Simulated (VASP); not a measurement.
# AgI: optical spectrum of independent particles, by functional and spin-orbit coupling

AgI, P6_3mc (no. 186), 4 atoms in the cell.

| Functional | Spin-orbit coupling | ε at zero frequency, electronic | Direct gap on the mesh (eV) | Time (s) |
|---|---|---|---|---|
| PBE | no | 5.44 | 1.37 | 16 |
| LDA | no | 5.90 | 1.12 | 14 |
| PBEsol | no | 5.68 | 1.23 | 18 |
| r2SCAN | no | 4.77 | 1.83 | 90 |
| TB-mBJ | no | 4.01 | 2.77 | 85 |
| SCAN | no | 4.91 | 1.69 | 72 |
| PBE | yes | 5.57 | 1.14 | 128 |
| TB-mBJ | yes | 4.04 | 2.57 | 826 |

Limits: rows 1, 2, 3, 4, 5, 6: spin-orbit coupling is left out, which can matter with atoms this heavy; the pull between electron and hole is left out; rows 1, 2, 3, 4, 6, 7: the onset follows the functional's gap, which semilocal functionals usually make too small; ε and the spectrum are means over the tensor's diagonal, which can differ by direction here.

## Input of the first row

INCAR:
```
PREC     = Accurate       # precision mode
ENCUT    = 290            # plane-wave cutoff, eV
ISMEAR   = 0              # smearing method
SIGMA    = 0.02           # smearing width, eV
EDIFF    = 1E-7           # SCF threshold, eV
LASPH    = True           # aspherical terms in the spheres
KPAR     = 4            
LWAVE    = True           # write WAVECAR
LCHARG   = False          # write CHGCAR
LOPTICS  = True           # frequency-dependent dielectric function
ALGO     = Normal         # electronic algorithm
NBANDS   = 42             # bands
NEDOS    = 2000           # points of the DOS
CSHIFT   = 0.1          
GGA      = PE             # functional
```

KPOINTS:
```
k-points
0
Gamma
  8 8 6
```

POSCAR:
```
AgI
1.0
    4.5900000000      0.0000000000      0.0000000000
   -2.2950000000      3.9750566034      0.0000000000
    0.0000000000      0.0000000000      7.5200000000
I Ag
2 2
Direct
    0.3333333333      0.6666666667      0.5000000000
    0.6666666667      0.3333333333      0.0000000000
    0.3333333333      0.6666666667      0.1300000000
    0.6666666667      0.3333333333      0.6300000000
```

Commands:
```
cat potpaw_PBE.64/I/POTCAR potpaw_PBE.64/Ag/POTCAR > POTCAR
mpirun -np 4 vasp_std > vasp.out
```

Changes of row 7 against the first:
```
- NBANDS = 42
+ NBANDS = 84
+ LSORBIT = True
+ MAGMOM = 12*0
+ GGA_COMPAT = False
- mpirun -np 4 vasp_std > vasp.out
+ mpirun -np 4 vasp_ncl > vasp.out
```

VASP 6.6.1 took 16 s on 4 cores (Intel Xeon 6975P-C (Granite Rapids)), a shared host.
